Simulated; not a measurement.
SiO2 (Ima2) from a database structure: a relaxation of cell and atoms (PBE). The input holds the cell as the database lists it.

input.yaml:
```yaml
crystal:
  lattice:
    - [-4.9393256506, 4.2581887039, 2.5507244675]
    - [4.9393256506, -4.2581887039, 2.5507244675]
    - [4.9393256506, 4.2581887039, -2.5507244675]
  atoms:
    - { symbol: Si, position: [0.85093399, 0.59335485, 0.44359763] }
    - { symbol: Si, position: [0.14975722, 0.40733636, 0.55640237] }
    - { symbol: Si, position: [0.85093399, 0.90733636, 0.75757914] }
    - { symbol: Si, position: [0.14975722, 0.09335485, 0.24242086] }
    - { symbol: O, position: [0.9217649, 0.77000366, 0.27379843] }
    - { symbol: O, position: [0.06231258, 0.06231258, 0.0] }
    - { symbol: O, position: [0.49620523, 0.27000366, 0.34823876] }
    - { symbol: O, position: [0.49620523, 0.64796647, 0.72620157] }
    - { symbol: O, position: [0.12248463, 0.27444506, 0.34803957] }
    - { symbol: O, position: [0.92640549, 0.77444506, 0.65196043] }
    - { symbol: O, position: [0.06231258, 0.56231258, 0.5] }
    - { symbol: O, position: [0.9217649, 0.14796647, 0.65176124] }
kpoints:
  mp_grid: { grid: [6, 6, 6] }
hamiltonian:
  xc: pbe
scf:
  occupations: { method: fermi_dirac, width: 0.02 }
relax:
  f_tol: 0.005
  cell: {}
```

It took 11 s on 1 × NVIDIA H100 80GB HBM3 with 2 threads of AMD EPYC 7R13 Processor (Zen 3), with other jobs on the host, load about 1.4 per core; peak host memory 1.3 GiB.

What the program printed (shortened):
```
Pseudopotential: Si, paw, valence charge 4, recommended cutoff 420 eV (normal)
Pseudopotential: O, paw, valence charge 6, recommended cutoff 420 eV (normal)
Functional definition: PBE
Crystal: 12 atoms, lattice volume = 214.593 Å³
Basis set: ecut = 420 eV, 4207 PW (Γ)
Bands: 44, of which v1, the nominal top of the filled ones, is band 32 counted from 1 (31 counted from 0)
Symmetry: 4 space group operations
Space group: Ima2 (ITA 46)
k-points: 46 of 216 (time reversal used)
SCF iter   1: HF=-7096.258643 eV  Δρ=1.39e-3  dr2=4.07e-3
SCF iter   2: HF=-7096.261991 eV  Δρ=6.34e-4  dr2=6.11e-4
SCF iter   3: HF=-7096.263144 eV  Δρ=2.58e-4  dr2=1.38e-4
SCF iter   4: HF=-7096.263203 eV  Δρ=5.41e-5  dr2=5.15e-6
SCF iter   5: HF=-7096.263251 eV  Δρ=2.89e-5  dr2=1.10e-6
SCF iter   6: HF=-7096.263251 eV  Δρ=6.32e-6  dr2=6.24e-8
SCF 1 converged in 6 iterations: F = -7096.263251 eV  dr2 = 6.24e-8
relax step 1: F+E_penalty+E_count = -7096.26325063 eV  max|allowed force component| = 3.193e-1 eV/Å  Δτ_max = 0.0000 Å  P = +3.515 GPa  Ω = 214.593 Å³
SCF 2 converged in 6 iterations: F = -7096.298525 eV  dr2 = 9.95e-8
relax step 2: F+E_penalty+E_count = -7096.29852502 eV  max|allowed force component| = 2.050e-1 eV/Å  Δτ_max = 0.0025 Å  P = +1.812 GPa  Ω = 217.162 Å³
SCF 3 converged in 5 iterations: F = -7096.308256 eV  dr2 = 8.40e-7
relax step 3: F+E_penalty+E_count = -7096.30825567 eV  max|allowed force component| = 6.222e-2 eV/Å  Δτ_max = 0.0046 Å  P = +0.039 GPa  Ω = 219.906 Å³
SCF 4 converged in 6 iterations: F = -7096.309563 eV  dr2 = 9.86e-8
relax step 4: F+E_penalty+E_count = -7096.30956283 eV  max|allowed force component| = 2.794e-2 eV/Å  Δτ_max = 0.0244 Å  P = +0.001 GPa  Ω = 219.784 Å³
SCF 5 converged in 5 iterations: F = -7096.309605 eV  dr2 = 3.85e-8
relax step 5: F+E_penalty+E_count = -7096.30960457 eV  max|allowed force component| = 1.688e-3 eV/Å  Δτ_max = 0.0049 Å  P = +0.000 GPa  Ω = 219.801 Å³
SCF 6 converged in 6 iterations: F = -7096.325835 eV  dr2 = 8.72e-11
relax step 6: F+E_penalty+E_count = -7096.32583543 eV  max|allowed force component| = 1.846e-3 eV/Å  Δτ_max = 0.0000 Å  P = +0.134 GPa  Ω = 219.801 Å³  (SCF on a basis re-selected at this cell)
SCF 7 converged in 5 iterations: F = -7096.324914 eV  dr2 = 5.69e-8
relax step 7: F+E_penalty+E_count = -7096.32491421 eV  max|allowed force component| = 1.219e-3 eV/Å  Δτ_max = 0.0078 Å  P = +0.070 GPa  Ω = 220.282 Å³
SCF 8 converged in 6 iterations: F = -7096.323742 eV  dr2 = 5.46e-9
relax step 8: F+E_penalty+E_count = -7096.32374216 eV  max|allowed force component| = 7.769e-4 eV/Å  Δτ_max = 0.0071 Å  P = +0.002 GPa  Ω = 220.770 Å³
SCF 9 converged in 5 iterations: F = -7096.326307 eV  dr2 = 6.41e-11
relax step 9: F+E_penalty+E_count = -7096.32630710 eV  max|allowed force component| = 7.778e-4 eV/Å  Δτ_max = 0.0000 Å  P = +0.012 GPa  Ω = 220.770 Å³  (SCF on a basis re-selected at this cell)
Free energy (F): -7096.326307 eV
Fermi energy:    2.157673 eV
--- Per-component energies (eV) ---
  E_band       = -477.852286
  E_kinetic    = 1605.423418
  E_local      = -5981.528155
  E_nonlocal   = 479.313948
  E_hartree    = 2335.481334
  E_xc         = -815.370637
  E_vxc        = -946.171191
  E_paw        = -3324.514412
  E_vpaw       = -305.873570
  E_ewald      = -1395.152577
--- Stress (GPa, compression-positive) ---
        0.001603       0.000000       0.000000
        0.000000       0.014082       0.000000
        0.000000       0.000000       0.021511
  P = ⅓ Tr σ = 0.0124 GPa (0.124 kbar)
--- Relaxed structure (7 steps of the walk, 7 accepted, 2 SCFs on fresh bases) ---
  F+E_penalty+E_count = -7096.32630710 eV   max|allowed force component| = 7.778e-4 eV/Å
  cell:  # Å, volume = 220.7697 Å³
    - [-4.955080, 4.316571, 2.580417]
    - [4.955080, -4.316571, 2.580417]
    - [4.955080, 4.316571, -2.580417]
  atoms:
    - { symbol: Si, position: [0.850062, 0.592370, 0.441739] }
    - { symbol: Si, position: [0.150631, 0.408323, 0.558261] }
    - { symbol: Si, position: [0.850062, 0.908323, 0.757693] }
    - { symbol: Si, position: [0.150631, 0.092370, 0.242307] }
    - { symbol: O, position: [0.926710, 0.769798, 0.273196] }
    - { symbol: O, position: [0.059215, 0.059215, 0.000000] }
    - { symbol: O, position: [0.496602, 0.269798, 0.343088] }
    - { symbol: O, position: [0.496602, 0.653514, 0.726804] }
    - { symbol: O, position: [0.121782, 0.272198, 0.349583] }
    - { symbol: O, position: [0.922615, 0.772198, 0.650417] }
    - { symbol: O, position: [0.059215, 0.559215, 0.500000] }
    - { symbol: O, position: [0.926710, 0.153514, 0.656912] }
```

In 7 steps the volume changed by +2.9 %; between the first SCF and the last, each on a basis chosen for its cell, the energy fell by 5.3 meV an atom. Final cell: the symmetry is Ima2 (No. 46, orthorhombic); conventional cell a = 9.910 Å, b = 8.633 Å, c = 5.161 Å, 18.40 Å³ an atom. Si has 4 O at 1.61–1.63 Å; O has 2 Si at 1.63 Å; O has 2 Si at 1.61 Å.

The values are computed, spin-unpolarised, and not measurements.
